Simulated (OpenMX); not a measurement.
The system is Ga2O3.

```
CELL_PARAMETERS angstrom
2.49125 1.43832 4.47767
-2.49125 1.43832 4.47767
0.00000 -2.87665 4.47767
ATOMIC_POSITIONS crystal
Ga 0.32754 0.37303 0.43393
Ga 0.12269 0.19965 0.13099
Ga 0.65757 0.66816 0.60678
Ga 0.81180 0.86061 0.86442
O 0.57197 0.93750 0.25977
O 0.29310 0.54461 0.89917
O 0.96916 0.19729 0.57532
O 0.48827 0.00283 0.76204
O 0.74937 0.42509 0.02939
O 0.00853 0.79124 0.43819
```

The cell isn't the ideal one: all atoms moved at random, sigma 0.15 Å a component.

Base run:

* Program: OpenMX 3.8.5
* Functional: LDA
* Potentials or basis: OpenMX 2013 LDA set, Ga7.0-s3p2d2, O6.0-s2p2d1, grid cutoff 500 Ry
* k mesh: 7 × 7 × 7
* Occupations: fermi-dirac, width 0.05 eV
* Spin: no spin polarisation

Its results: band gap on the k mesh 1.74 eV, direct; pressure 11.0 GPa; largest force 6.440 eV/Å.

Q: The run is repeated on the same cell with these changes: functional from LDA to PBE; potentials or basis from OpenMX 2013 LDA set, Ga7.0-s3p2d2, O6.0-s2p2d1, grid cutoff 500 Ry to OpenMX 2013 PBE set, Ga7.0-s2p2d1, O6.0-s2p2, grid cutoff 500 Ry. What comes out?

A: Band gap on the k mesh 1.51 eV, direct; pressure 29.1 GPa; largest force 7.168 eV/Å.

Caveats: the basis of atomic orbitals isn't converged, which shifts pressures, moduli and gaps; forces of over 1 eV/Å show positions far from the minimum, so gaps and moduli don't describe the material at rest; the pressure on the cell as given is tens of GPa (some runs).

Wall-clock times with 10 atoms in the input: PBE band structure, 4.8 min on one thread of Arm Neoverse V2; LDA band structure, 13 min on one thread of Arm Neoverse V1. Launch command: `openmx Ga2O3.dat -nt 1 > Ga2O3.std`. Each time covers all that its run computed. The hosts were shared, so the times are rough.
